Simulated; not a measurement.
# BiTeBr (P3m1): further runs

Runs on BiTeBr. Level: PBEsol. Tasks: band structure.

Program: an electronic-structure code. These are calculated values, not measurements. Logs are shortened: lines on timing, memory, paths and dates and some standing lists are left out, and cuts for length are marked.

**Measured values to compare with.**

From “Strongly spin-orbit coupled two-dimensional electron gas emerging near the surface of polar semiconductors”, 2012, arxiv:1212.1552, for a bulk crystal of BiTeBr: band gap 0.6 eV (optical).

The runs below are set against these values where they give the same quantity.

## (1) Starting point

Symmetry: P3m1, No. 156, trigonal system. The conventional cell has a = 4.310 Å, b = 4.310 Å, c = 6.808 Å, α = 90.00°, β = 90.00°, γ = 120.00°. Around Bi (site symmetry 3m) lie 3 Te at 3.03 Å and 3 Br at 3.11 Å. Around Te (site symmetry 3m) lie 3 Bi at 3.03 Å. Around Br (site symmetry 3m) lie 3 Bi at 3.11 Å.

The cell is a database's computed one.

## (2) Band structure, PBEsol

File input.yaml:

```yaml
crystal:
  lattice:
    - [4.3096251506, 0.0, 0.0]
    - [-2.1548125753, 3.7322448612, 0.0]
    - [0.0, 0.0, 6.80777322]
  atoms:
    - { symbol: Bi, position: [0.0, 0.0, 0.00614795] }
    - { symbol: Te, position: [0.3333333333, 0.6666666667, 0.26093199] }
    - { symbol: Br, position: [0.6666666667, 0.3333333333, 0.73292006] }
kpoints:
  mp_grid: { grid: [7, 7, 4] }
  band_path:
    path:
      - [0.0, 0.0, 0.0]
      - [0.5, 0.0, 0.0]
      - [0.3333333333, 0.3333333333, 0.0]
      - [0.0, 0.0, 0.0]
      - [0.0, 0.0, 0.5]
      - [0.5, 0.0, 0.5]
      - [0.3333333333, 0.3333333333, 0.5]
      - [0.0, 0.0, 0.5]
    npoints: 12
scf:
  occupations: { method: fermi_dirac, width: 0.05 }
hamiltonian:
  xc: pbesol
  pseudopotentials: { kind: all_electron, datasets: crystal }
output:
  forces: true
  stress: true
  eigenvalues: true
```

Potentials or basis: all-electron PAW datasets made for the crystal.

On the command line:

```console
dft run input.yaml --threads 2 --pin off --max-ram 8192MiB --backend cpu --events-out ev --progress --plain --runs-dir out
```

Output:

```text
Warning: RAYON_NUM_THREADS=2 ignored (pool sized by the plan → 2); use --threads N
hamiltonian.pseudopotentials.datasets: crystal makes datasets for this crystal and solves the spheres of its atoms anew in each pass: cutoff 240.0 eV, the density's 960.0 eV; for an error of 0.50 meV an atom under PBE, 1.5 meV for the cell; an energy difference from a run of another recipe may be off by several times the error for the cell, under r2SCAN by more, where some 0.1 meV an atom stays at smaller errors; Br in spheres of 1.376 Å, 7 of its electrons in bands; Te in spheres of 1.376 Å, 6 of its electrons in bands, 10 on its site; Bi in spheres of 1.376 Å, 15 of its electrons in bands; only band paths and densities of states list, in semicore columns, the levels of the semicore shells that are solved separately: 4d of Te
Engine: dft, aarch64-unknown-linux-gnu
Pseudopotentials: kind: all_electron
Pseudopotential: Bi, paw, valence charge 15, recommended cutoff 240 eV (normal), crystal/all_electron/pbesol/scalar/gaussian/Bi, Koelling and Harmon's equation, gaussian nucleus
Pseudopotential: Te, paw, valence charge 16, recommended cutoff 240 eV (normal), crystal/all_electron/pbesol/scalar/gaussian/Te, Koelling and Harmon's equation, gaussian nucleus
Pseudopotential: Br, paw, valence charge 7, recommended cutoff 240 eV (normal), crystal/all_electron/pbesol/scalar/gaussian/Br, Koelling and Harmon's equation, gaussian nucleus
Functional definition: PBEsol
  exchange = pbesol_x
  correlation = pbesol_c
Crystal: 3 atoms, lattice volume = 109.500 Å³
Basis set: ecut = 240 eV, 953 PW (Γ), exchange–correlation on 48×48×72 points (8 copies of the dense FFT grid, shifted against one another)
Bands: 18, of which v1, the nominal top of the filled ones, is band 14 counted from 1 (13 counted from 0)
Symmetry: 6 space group operations
Space group: P3m1 (ITA 156), of the structure as read, at distance tolerance 4.8e-5 Å
k-points: 28 of 196 (time reversal used)
Non-local potential: Bi, projectors of the file, l = 0: 1, l = 1: 1, l = 2: 2
Non-local potential: Te, projectors of the file, l = 0: 1, l = 1: 1
Non-local potential: Br, projectors of the file, l = 0: 2, l = 1: 1
PAW form: soft (Blöchl's): semilocal exchange-correlation on the pseudo side does not see the compensation charge
PAW one-centre angular grid: Bi, 590 points (default); XC on its mesh's 1809 points in the sphere
PAW one-centre angular grid: Te, 110 points (default); XC on its mesh's 1857 points in the sphere
PAW one-centre angular grid: Br, 110 points (default); XC on its mesh's 1905 points in the sphere
Initial density: superposition of atomic densities (neutral atoms: chi_scale 0, normalization atom)
Initial wavefunctions: pseudopotential atomic-orbital guess
Functional: x = pbesol(κ = 0.804, μ = 0.12345679012345678), c = pbesol(β = 0.046)
iter 1 solved again at ethr=4.20e-3 eV; its pass at ethr=1.00e-1 eV (dr2=1.18e0 eV) is discarded
SCF iter   1: F=—  HF=-841237.576697 eV  |F-HF|=—  |Δ(HF+E_count)|=         —  Δρ=2.09e-2  dr2=1.19e0  ethr=4.20e-3  ⟨swp⟩=4.5  Hψ=2821  notcnv=0
preconditioner: auto → Resta (q_TF=auto, 2.174 Å⁻¹)  ε∞=3.8  [insulator: Δε(μ)=1.521 eV  Ē_g=9.032 eV  σ=0.050 eV  W_gap=1.00  n_scr=22 (ndim 8)  ℏωp=15.1 eV  f_vac=0.021  D(μ)=0.00/eV (n_scr^D=0)  ε∞_Penn≈3.8]
SCF iter   2: F=—  HF=-841237.296309 eV  |F-HF|=—  |Δ(HF+E_count)|=   2.80e-1  Δρ=8.76e-3  dr2=1.22e-1  ethr=4.20e-3  ⟨swp⟩=3.1  Hψ=1140  notcnv=0  defer=3
SCF iter   3: F=—  HF=-841237.270307 eV  |F-HF|=—  |Δ(HF+E_count)|=   2.60e-2  Δρ=3.96e-3  dr2=1.66e-2  ethr=4.36e-4  ⟨swp⟩=3.4  Hψ=1434  notcnv=0  defer=7
SCF iter   4: F=—  HF=-841237.269739 eV  |F-HF|=—  |Δ(HF+E_count)|=   5.68e-4  Δρ=1.17e-3  dr2=4.09e-3  ethr=5.93e-5  ⟨swp⟩=3.0  Hψ=1055  notcnv=0  defer=3
iter 5 solved again at ethr=4.51e-7 eV; its pass at ethr=1.46e-5 eV (dr2=1.26e-4 eV) is discarded
SCF iter   5: F=—  HF=-841237.271423 eV  |F-HF|=—  |Δ(HF+E_count)|=   1.68e-3  Δρ=2.58e-4  dr2=1.25e-4  ethr=4.51e-7  ⟨swp⟩=2.8  Hψ=2177  notcnv=0
SCF iter   6: F=—  HF=-841237.271449 eV  |F-HF|=—  |Δ(HF+E_count)|=   2.59e-5  Δρ=1.21e-4  dr2=2.03e-5  ethr=4.47e-7  ⟨swp⟩=3.0  Hψ=961  notcnv=0
SCF iter   7: F=—  HF=-841237.271473 eV  |F-HF|=—  |Δ(HF+E_count)|=   2.38e-5  Δρ=2.90e-5  dr2=1.56e-6  ethr=7.27e-8  ⟨swp⟩=3.0  Hψ=1035  notcnv=0
SCF iter   8: F=—  HF=-841237.271474 eV  |F-HF|=—  |Δ(HF+E_count)|=   1.58e-6  Δρ=1.32e-5  dr2=3.05e-7  ethr=5.57e-9  ⟨swp⟩=3.0  Hψ=1093  notcnv=0
SCF iter   9: F=-841237.271475 eV  HF=-841237.271475 eV  |F-HF|=3.69e-8  |Δ(HF+E_count)|=   2.92e-7  Δρ=4.20e-6  dr2=3.23e-8  ethr=1.09e-9  ⟨swp⟩=3.0  Hψ=1086  notcnv=0
SCF 1 converged in 9 iterations: F = -841237.271475 eV  dr2 = 3.23e-8
  Residual-converged pass: ⟨swp⟩=3.1  Hψ=1250  notcnv=0  max |occ|·‖R‖ = 5.9e-6 eV (tolerance 6.5e-6 eV)  dr2=3.36e-8  dr2_onsite=1.25e-8  max |Δocc| = 1.1e-10
NSCF: frozen V_eff on 85 k-points
SCF converged after 9 iterations
Free energy (F): -841237.271475 eV
Harris-Foulkes:  -841237.271475 eV  (|F-HF|=3.69e-8)
Internal energy: -841237.271475 eV  (E = F + TS)
E sigma→0 (E₀):  -841237.271475 eV
Entropy (-TS):   -0.000000 eV (-0.000 meV/atom)
Past the cutoff: the bands carry plane waves up to 1.75 times it, of which those up to 1.5 times it add -0.000245 eV an atom, each by itself; the spheres take 0.000429 eV an atom off the energy for waves past 1.75 times it
By the cutoff:   a pressure is off by up to 0.006 GPa (1.2 times the spheres' own share and the shells' term, over an atom's volume, and 0.004 GPa: a bound that held against runs at twice the plane waves)
Past the cutoffs: a stress includes 0.0011 GPa for waves and charges beyond them, in addition to the slope of what the spheres take
In the spheres:  the bands' charges fall short by 9.4e-7 e at most (sound up to 1e-3), those of shells solved beside the bands by 3.6e-7 e (sound up to 5e-4)
Fermi energy:    8.473649 eV
--- Per-component energies (eV) ---
  E_band       = -96.685857
  E_kinetic    = 334.056493
  E_local      = -3476.498619  (includes V_loc(G=0)·N_el)
  E_nonlocal   = 349.189202
  E_hartree    = 1603.338800
  E_xc         = -254.982873
  E_vxc        = -302.843435  (∫ρ·V_xc dr)
  E_paw        = -845802.346771  (= ΣΔE_a)
  E_vpaw       = -9118.225497  (= ΣTr[D̂ρ^β])
  E_ewald      = -2900.988489
  E_smearing   = -0.000000  (= −TS)
  E_closure    = 8910.960782  (closes the sum)
  Σ components = -841237.271475   (vs F -841237.271475, Δ=0.00e0)
  The terms above E_closure are by the made datasets' own strengths, without shells solved beside the bands.
--- Forces (eV/Å), atoms counted from 1 ---
  atom   1  Bi    -0.00000000    -0.00000000    -0.03448882
  atom   2  Te     0.00000000    -0.00000000    -0.07628505
  atom   3  Br     0.00000000     0.00000000     0.11081945
  max |Σ_I F_I| component: 4.56e-5 eV/Å
--- Stress (GPa, compression-positive) ---
       -1.100494       0.000000       0.000000
        0.000000      -1.100494      -0.000000
        0.000000      -0.000000      -0.999363
  P = ⅓ Tr σ = -1.0668 GPa (-10.668 kbar)
  It holds what live shells' own plane waves past their cutoff add
--- Band table (eV; the first three rows and the last of 28) ---
  k-point 0: bands = ["-14.6225", "-14.6225", "-14.6133", "-14.6082", "-14.6082", "-6.4743", "-3.9791", "-0.4373", "5.9838", "6.1121", "6.1121", "7.1320", "7.3202", "7.3202", "9.4445", "10.2854"]
  k-point 1: bands = ["-14.6225", "-14.6225", "-14.6133", "-14.6082", "-14.6082", "-6.4613", "-4.0312", "-0.3423", "5.6635", "6.1019", "6.1019", "7.3630", "7.3630", "7.4999", "9.2685", "10.1957"]
  k-point 2: bands = ["-14.6225", "-14.6225", "-14.6133", "-14.6082", "-14.6082", "-6.4480", "-4.0821", "-0.2464", "5.4209", "6.0922", "6.0922", "7.4069", "7.4069", "7.8341", "9.0507", "10.1069"]
  k-point 27: bands = ["-14.6283", "-14.6205", "-14.6102", "-14.6070", "-14.6024", "-6.0729", "-2.6341", "-1.8286", "4.0361", "4.2537", "4.7149", "6.6221", "6.9635", "7.4056", "10.2078", "11.0074"]
```

bands.tsv:

```text
# k_distance	band_0	band_1	band_2	band_3	band_4	band_5	band_6	band_7	band_8	band_9	band_10	band_11	band_12	band_13	band_14	band_15	band_16	band_17	semicore_0	semicore_1	semicore_2	semicore_3	semicore_4
# fermi_ev = 8.473649
[... 95 lines left out ...]
4.979846	-23.096316	-23.095780	-23.086746	-23.082037	-23.081837	-14.914251	-12.539307	-8.737680	-3.049296	-2.418577	-2.402090	-1.310202	-1.098667	-0.592545	0.736970	1.682102	1.688423	5.652165	-36.442274	-36.442243	-36.428338	-36.428330	-36.421516
5.060843	-23.096114	-23.096114	-23.086952	-23.081832	-23.081832	-14.921636	-12.555719	-8.720056	-3.052718	-2.381487	-2.381487	-1.066714	-1.066714	-0.639595	0.577025	1.633216	1.633216	5.599887	-36.442276	-36.442276	-36.428329	-36.428329	-36.421534
```

Run time: 29 s. Hardware: 2 threads of Arm Neoverse V1, shared host; peak memory 0.85 GiB.

Results:

* Free energy: -841237.2715 eV
* Pressure: -1.1 GPa
* Largest force: 0.111 eV/Å
* Band gap on the k mesh: 1.22 eV, direct
* Band gap along the path: 1.17 eV, indirect (least direct gap 1.22 eV)

Forces in eV/Å, atoms in the order of the input:
```
Bi   0.000  0.000 -0.034
Te   0.000  0.000 -0.076
Br   0.000  0.000  0.111
```

Levels at the corners of the path, in eV from the valence-band top:
```csv
point,band 11,band 12,band 13,band 14,band 15,band 16,band 17,band 18
Γ,-1.77,-0.75,-0.56,-0.56,1.56,2.40,2.40,6.19
M,-2.71,-1.94,-0.93,-0.61,1.94,3.04,3.97,4.78
K,-3.13,-2.04,-1.66,-1.06,3.28,3.94,3.96,6.44
Γ,-1.77,-0.75,-0.56,-0.56,1.56,2.40,2.40,6.19
A,-1.79,-0.47,-0.47,-0.05,1.17,2.23,2.23,6.19
L,-2.56,-1.50,-1.24,-1.08,2.55,2.88,3.46,5.48
H,-3.42,-1.22,-0.82,-0.48,2.24,3.11,3.50,7.09
A,-1.79,-0.47,-0.47,-0.05,1.17,2.23,2.23,6.19
```

Caveat: spin-orbit coupling is left out, which as a rule narrows the gap of such compounds by several tenths of an eV; this functional lacks dispersion, which binds the layers, so the pressure and a relaxed spacing across them are unreliable.

## (3) Band structure, PBEsol

Edit input.yaml of step 2 so:

```diff
@@ -26,3 +26,6 @@
   xc: pbesol
-  pseudopotentials: { kind: all_electron, datasets: crystal }
+  pseudopotentials:
+    kind: all_electron
+    lapw: { basis_error: 0.002 }
+    dirac_shells: { Bi: ["4p", "4d"], Br: ["3p"], Te: ["3p", "3d"] }
 output:
```

Potentials or basis: all-electron LAPW, inner shells corrected to Dirac's equation.

On the command line:

```console
dft run input.yaml --threads 2 --pin off --max-ram 8192MiB --backend cpu --events-out ev --progress --plain --runs-dir out
```

It took 43 s on 2 threads of Arm Neoverse V1, shared host; peak memory 0.42 GiB.

Results (log left out):

* Free energy: -842669.7915 eV
* Pressure: -1.0 GPa
* Largest force: 0.110 eV/Å
* Band gap on the k mesh: 1.22 eV, direct
* Band gap along the path: 1.17 eV, indirect (least direct gap 1.22 eV)

Forces in eV/Å, atoms in the order of the input:
```
Bi   0.000  0.000 -0.037
Te   0.000  0.000 -0.073
Br   0.000  0.000  0.110
```

Stress tensor (GPa, compression positive):
```
-1.08  0.00  0.00
 0.00 -1.08  0.00
 0.00  0.00 -0.98
```

Levels at the corners of the path, in eV from the valence-band top:
| point | band 41 | band 42 | band 43 | band 44 | band 45 | band 46 |
| --- | --- | --- | --- | --- | --- | --- |
| Γ | -0.75 | -0.56 | -0.56 | 1.56 | 2.41 | 2.41 |
| M | -1.95 | -0.93 | -0.61 | 1.94 | 3.04 | 3.97 |
| K | -2.05 | -1.66 | -1.06 | 3.28 | 3.94 | 3.97 |
| Γ | -0.75 | -0.56 | -0.56 | 1.56 | 2.41 | 2.41 |
| A | -0.47 | -0.47 | -0.05 | 1.17 | 2.23 | 2.23 |
| L | -1.50 | -1.24 | -1.08 | 2.55 | 2.88 | 3.46 |
| H | -1.22 | -0.82 | -0.48 | 2.24 | 3.11 | 3.51 |
| A | -0.47 | -0.47 | -0.05 | 1.17 | 2.23 | 2.23 |

Caveat: spin-orbit coupling is left out, which as a rule narrows the gap of such compounds by several tenths of an eV; this functional lacks dispersion, which binds the layers, so the pressure and a relaxed spacing across them are unreliable.

## (4) Comparison with measurements

Step 2. A measured gap of BiTeBr is 0.6 eV (optical; quoted in “Strongly spin-orbit coupled two-dimensional electron gas emerging near the surface of polar semiconductors”, 2012, arxiv:1212.1552); the calculated 1.17 eV misses it by +0.57 eV. Spin-orbit coupling on Bi, Br, Te is left out. The value is that of PBEsol, without temperature or zero-point motion. The cell is a database's relaxed one, not the measured one, which moves gaps too.

Step 3. Against the measured gap of BiTeBr, 0.6 eV (optical; quoted in “Strongly spin-orbit coupled two-dimensional electron gas emerging near the surface of polar semiconductors”, 2012, arxiv:1212.1552), the calculated 1.17 eV is off by +0.57 eV. Spin-orbit coupling on Bi, Br, Te is left out. The value is that of PBEsol, without temperature or zero-point motion. The cell is a database's relaxed one, not the measured one, which moves gaps too.
